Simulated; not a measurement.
# PtSeS: the effect of functional

Crystal: PtSeS.

```
CELL_PARAMETERS angstrom
3.68248 0.00000 0.00000
-1.84124 3.18912 0.00000
0.00000 0.00000 5.42638
ATOMIC_POSITIONS crystal
Pt 0.33333 0.66667 0.00807
Se 0.00000 0.00000 0.76167
S 0.66667 0.33333 0.23026
```

The cell comes from a database or a generator and needn't be the stable form of this composition.

Alike in all runs:

| Property | Result |
| --- | --- |
| Program | unnamed code |
| Task | band structure |
| Potentials or basis | all-electron LAPW, scalar-relativistic |
| Cutoff | 288 eV (chosen from the basis error) |
| Basis error allowed | 0.002 eV/atom |
| k mesh | 8 × 8 × 5 |
| Occupations | fermi-dirac, width 0.05 eV |
| Spin | no spin polarisation |

| functional | gap on the mesh (eV) | pressure (GPa) | largest force (eV/Å) |
| --- | --- | --- | --- |
| LDA | 0.47 | -7.4 | 0.65 |
| PBEsol | ? | ? | ? |
| r2SCAN | 0.67 | -2.9 | 0.36 |

Problem. What does the run with functional PBEsol give?

Solution. gap on the mesh 0.50 eV; pressure -5.0 GPa; largest force 0.50 eV/Å.

Caveats: spin-orbit coupling is left out, which moves the levels of the heavy elements; the mesh misses the band edges, which the band path finds closer together (some runs); this functional lacks dispersion, which binds the layers, so the pressure and a relaxed spacing across them are unreliable (some runs).

Runs at the PBE level aren't shown here.

Wall-clock times with 3 atoms in the input: LDA band structure, 28 s; PBEsol band structure, 33 s; r2SCAN band structure, 40 s. They ran on 2 threads of Intel Xeon Platinum 8375C (Ice Lake). The times give a sense of scale, and aren't a controlled comparison. The hosts were shared, so the times are rough. The program was a development build.
